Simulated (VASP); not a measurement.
**HgS (Metacinnabar): band structure with PBE+D2**

Crystal: HgS (Metacinnabar).

```
CELL_PARAMETERS angstrom
0.00000 2.92585 2.92585
2.92585 0.00000 2.92585
2.92585 2.92585 0.00000
ATOMIC_POSITIONS crystal
Hg 0.00954 0.98079 0.00144
S 0.71887 0.80252 0.74127
```

The cell isn't the ideal one: atoms moved at random, drawn with an rms of 0.1 Å.

```json
{
  "Program": "VASP 6.6.1",
  "Task": "band structure",
  "Functional": "PBE",
  "Dispersion": "D2",
  "Potentials or basis": "VASP PAW PBE potentials, release 64 (Hg, S_h)",
  "Cutoff": "800 eV",
  "k mesh": "8 × 8 × 8",
  "Occupations": "methfessel-paxton, width 0.1 eV",
  "Spin": "no spin polarisation",
  "Further INCAR settings": "ALGO = Fast; EDIFF = 1.00e-06; NBANDS = 16; ISYM = 0"
}
```

```
Band gap along the path    : 0.07 eV, direct
Dispersion energy per atom : -0.445 eV
```

Levels at the corners of the path, in eV from the Fermi level:
```tsv
point	band 5	band 6	band 7	band 8	band 9	band 10	band 11	band 12	band 13	band 14
Γ	-6.34	-6.31	-0.67	-0.16	-0.03	0.04	5.94	6.08	6.15	9.79
X	-6.18	-5.93	-4.89	-2.39	-2.30	2.91	3.52	8.44	10.12	10.34
W	-6.35	-5.59	-5.10	-2.93	-2.31	3.80	4.98	6.91	7.87	10.60
K	-6.28	-5.67	-5.15	-3.15	-1.78	3.38	4.53	8.10	8.55	9.18
Γ	-6.34	-6.31	-0.67	-0.16	-0.03	0.04	5.94	6.08	6.15	9.79
L	-6.29	-5.95	-5.66	-1.46	-0.84	1.80	6.05	6.95	7.49	10.08
U	-6.25	-5.67	-4.96	-2.79	-1.96	3.05	4.63	7.82	8.77	9.26
W	-6.35	-5.59	-5.10	-2.93	-2.31	3.80	4.98	6.91	7.87	10.60
L	-6.29	-5.95	-5.66	-1.46	-0.84	1.80	6.05	6.95	7.49	10.08
K	-6.28	-5.67	-5.15	-3.15	-1.78	3.38	4.53	8.10	8.55	9.18
U	-6.25	-5.67	-4.96	-2.79	-1.96	3.05	4.63	7.82	8.77	9.26
X	-6.18	-5.93	-4.89	-2.39	-2.30	2.91	3.52	8.44	10.12	10.34
```

Run time: 3.2 min on 1 thread of Intel(R) Xeon(R) 6975P-C (Granite Rapids), with other jobs on the host, peak memory 0.29 GiB.

Caveat: the log is that of the step along the path at fixed density, whose energy, stress, charges and moments have no meaning; spin-orbit coupling is left out, which moves the levels of the heavy elements.
